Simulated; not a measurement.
Relax this structure to zero stress and force, keeping its symmetry:

```
Sc In N
1.0
     4.44820    0.00000    0.00000
     0.00000    4.44820    0.00000
     0.00000    0.00000    4.44820
Sc In N
3 1 1
Direct
  0.50000 0.50000 0.00000
  0.00000 0.50000 0.50000
  0.50000 0.00000 0.50000
  0.00000 0.00000 0.00000
  0.50000 0.50000 0.50000
```

These are results of an electronic-structure code, DFT PBE, scalar-relativistic, plane waves, PAW, not measurements.

Cutoff 420 eV; k points 8×8×8 on the computed 5-atom cell (Γ-centred); Gaussian smearing, width 0.10 eV; no spin polarisation.

Task: What does it relax to?

Result: The volume goes up by 0.26 Å³/atom to 17.86 Å³/atom, and the energy falls by 1.2 meV/atom. Final structure:
```xyz
5
Lattice="4.4696 0.0000 0.0000 0.0000 4.4696 0.0000 0.0000 0.0000 4.4696" Properties=species:S:1:pos:R:3 pbc="T T T"
Sc    2.2348    2.2348    0.0000
Sc    0.0000    2.2348    2.2348
Sc    2.2348    0.0000    2.2348
In    0.0000    0.0000    0.0000
N     2.2348    2.2348    2.2348
```

Course of the relaxation (steps run on the plane waves of an earlier cell, and the basis is chosen afresh near the end, so energy and pressure can step there; trial steps that raised the energy were taken back; energies are free energies):

```csv
step,E − E_final (meV/atom),P (GPa),V (Å³/atom)
1,1.2,1.56,17.60
2,0.5,-0.63,17.96
3,0.2,-0.01,17.86
4,0.0,0.00,17.86
```

Spin polarisation was left out, and a magnetic state may lie lower.

Cost: a run of the PBE cell relaxation behind this (5 atoms in its input) took 25 s on one thread of Arm Neoverse V2. The command was `dft run input.yaml --threads 1 --pin off --max-ram 2560MiB --backend cpu --events-out ev --progress --plain --runs-dir out`. The host was shared with other jobs. The program was a development build.
